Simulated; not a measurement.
The calculation used DFT PBE, scalar-relativistic, plane waves, PAW. All cells share a 420 eV cutoff and Γ-centred k meshes spaced at most about 0.3 Å⁻¹ (2π included). No spin polarisation.

Each guess is relaxed in cell and atoms at zero pressure, on a coarse mesh first where it starts far from rest and then on a converged one. The steps can't lower the symmetry of the start, but it can rise. Energies are static (0 K, no zero-point motion).

This guess for KCl isn't its lowest structure:

```cif
data_structure
_symmetry_space_group_name_H-M 'P4_2/mmc'
_symmetry_Int_Tables_number 131
_cell_length_a 5.4134
_cell_length_b 5.4134
_cell_length_c 7.6557
_cell_angle_alpha 90.000
_cell_angle_beta 90.000
_cell_angle_gamma 90.000
_cell_volume 224.35
loop_
_atom_site_label
_atom_site_type_symbol
_atom_site_symmetry_multiplicity
_atom_site_Wyckoff_symbol
_atom_site_fract_x
_atom_site_fract_y
_atom_site_fract_z
_atom_site_occupancy
K1 K 2 c 0.00000 0.50000 0.00000 1
Cl1 Cl 2 f 0.50000 0.50000 0.25000 1
```

**Question.** Where does the relaxation end?

**Answer.** P4_2/mmc at 56.1 Å³/atom → P4_2/mmc at 42.7 Å³/atom. Conventional cell: a = 4.543 Å, c = 8.272 Å. K has 4 Cl at 3.07 Å; Cl has 4 K at 3.07 Å.

```cif
data_structure
_symmetry_space_group_name_H-M 'P4_2/mmc'
_symmetry_Int_Tables_number 131
_cell_length_a 4.5431
_cell_length_b 4.5431
_cell_length_c 8.2718
_cell_angle_alpha 90.000
_cell_angle_beta 90.000
_cell_angle_gamma 90.000
_cell_volume 170.73
loop_
_atom_site_label
_atom_site_type_symbol
_atom_site_symmetry_multiplicity
_atom_site_Wyckoff_symbol
_atom_site_fract_x
_atom_site_fract_y
_atom_site_fract_z
_atom_site_occupancy
K1 K 2 c 0.00000 0.50000 0.00000 1
Cl1 Cl 2 f 0.50000 0.50000 0.25000 1
```

**Question.** How far does this end lie above the lowest form of KCl relaxed in the same way, and what is that form?

**Answer.** It lies 157 meV/atom above the lowest of the 5 forms computed, a structure that the Crystallography Open Database (COD) lists, of the rock salt type. Space group Fm-3m (No. 225), cubic, a = 6.378 Å. K has 6 Cl at 3.19 Å; around Cl lie 6 K at 3.19 Å. That form has 32.4 Å³/atom and a gap of 5.05 eV on its mesh; the guess's end has 4.02 eV. Counting Cl atoms around K (those within 1.25 times the shortest such distance or 1.15 times the sum of covalent radii), the guess's end has K 4 and the lowest form has K 6. Shaken at random and relaxed again, the guess's end falls into a cell with space group R3m (No. 160), 128 meV/atom lower, so it is a saddle point or a shallow minimum.

Kohn–Sham gaps at this level usually fall short of measured ones. Some structure types and database cells were kept out of the candidates from the start, so a known form may be missing.
